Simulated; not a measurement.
A 4-atom cell of RbLuSe2 from a published structure, relaxed with r2SCAN. The symmetry is R-3m (No. 166, trigonal); conventional cell a = 4.141 Å, c = 23.792 Å, 29.45 Å³ an atom. Rb has 6 Se at 3.41 Å; Lu has 6 Se at 2.84 Å; Se has 3 Lu at 2.84 Å and 3 Rb at 3.41 Å.

The axes x, y and z are those of this cell:
```xyz
4
Lattice="2.0707 1.1955 7.9305 -2.0707 1.1955 7.9305 0.0000 -2.3911 7.9305" Properties=species:S:1:pos:R:3 pbc="T T T"
Rb    0.0000    0.0000    0.0000
Lu    0.0000    0.0000   11.8958
Se    0.0000    0.0000    5.4932
Se    0.0000    0.0000   18.2984
```

Unstrained: With PBE the valence top lies at Γ and the conduction bottom at F, 1.949 eV higher; the smallest vertical gap, at Γ, is 2.597 eV. The r2SCAN gap is indirect, 2.356 eV (Γ to F), below the direct gap of 3.171 eV at Γ. With HSE06 the valence top lies at Γ and the conduction bottom at F, 2.826 eV higher; the smallest vertical gap, at Γ, is 3.544 eV. Meshes: PBE 8×8×8, r2SCAN 8×8×8, HSE06 6×6×6. Strains are changes of length per length. After each strain the atoms were relaxed again with r2SCAN within the symmetry that the strain leaves, so tilts or polar shifts that break it weren't tested; points keep the names that they have in the unstrained zone. No spin polarisation; the structure comes from an open crystallographic database, the properties from the calculation.

(1) Estimate what uniaxial -0.38 % along z, other directions held does to the gap.

(2) Estimate what isotropic +1.17 % on every length does to the gap.

(3) Estimate what biaxial +3.79 % in x and y, z held does to the gap.

(4) Estimate what epitaxial +2.91 % in the xy plane, free normal strain -1.78 % does to the gap.

(5) Order the strained cells by their HSE06 gap, smallest first.
A. epitaxial +2.91 % in the xy plane
B. isotropic +1.17 % on every length
C. uniaxial -0.38 % along z, other directions held
D. biaxial +3.79 % in x and y, z held

Answers

(1) PBE: the gap goes from 1.949 to 1.949 eV (0.000 eV); with r2SCAN the top three valence levels at Γ, grouped 2+1 from the top over 346 meV, become 2+1 over 329 meV. r2SCAN: the gap goes from 2.356 to 2.355 eV (-0.001 eV). HSE06: the gap goes from 2.826 to 2.826 eV (0.000 eV). The r2SCAN energy rises by 0.1 meV an atom.

(2) PBE: the gap goes from 1.949 to 2.035 eV (+0.086 eV); with r2SCAN the top three valence levels at Γ, grouped 2+1 from the top over 346 meV, become 2+1 over 323 meV. r2SCAN: the gap goes from 2.356 to 2.444 eV (+0.088 eV). HSE06: the gap goes from 2.826 to 2.917 eV (+0.091 eV). The r2SCAN energy rises by 4.6 meV an atom.

(3) PBE: the gap goes from 1.949 to 2.197 eV (+0.248 eV); with r2SCAN the top three valence levels at Γ, grouped 2+1 from the top over 346 meV, become 2+1 over 138 meV. r2SCAN: the gap goes from 2.356 to 2.607 eV (+0.251 eV). HSE06: the gap goes from 2.826 to 3.089 eV (+0.263 eV). The r2SCAN energy rises by 25.5 meV an atom.

(4) PBE: the gap goes from 1.949 to 2.142 eV (+0.193 eV); with r2SCAN the top three valence levels at Γ, grouped 2+1 from the top over 346 meV, become 2+1 over 114 meV. r2SCAN: the gap goes from 2.356 to 2.552 eV (+0.196 eV). HSE06: the gap goes from 2.826 to 3.032 eV (+0.206 eV). The r2SCAN energy rises by 13.4 meV an atom.

(5) C (2.83 eV), B (2.92 eV), A (3.03 eV), D (3.09 eV).

The runs are scalar-relativistic, without spin-orbit coupling.

The splittings at Γ are without spin-orbit coupling, which exceeds them in such compounds, regroups them and changes the shifts of the gap.

Wall-clock times with 4 atoms in the input: PBE single point (5 runs), 6.8 to 13 s each; r2SCAN single point (5 runs), 16 to 18 s each; HSE06 single point (5 runs), 5.7 to 6.7 min each. They ran on 4 threads of Arm Neoverse V1. Launch command: `dft run input.yaml --threads 4 --pin off --max-ram 4608MiB --backend cpu --events-out ev --progress --plain --runs-dir out`. This isn't a like-for-like benchmark. The hosts were shared, and the program was a development build.
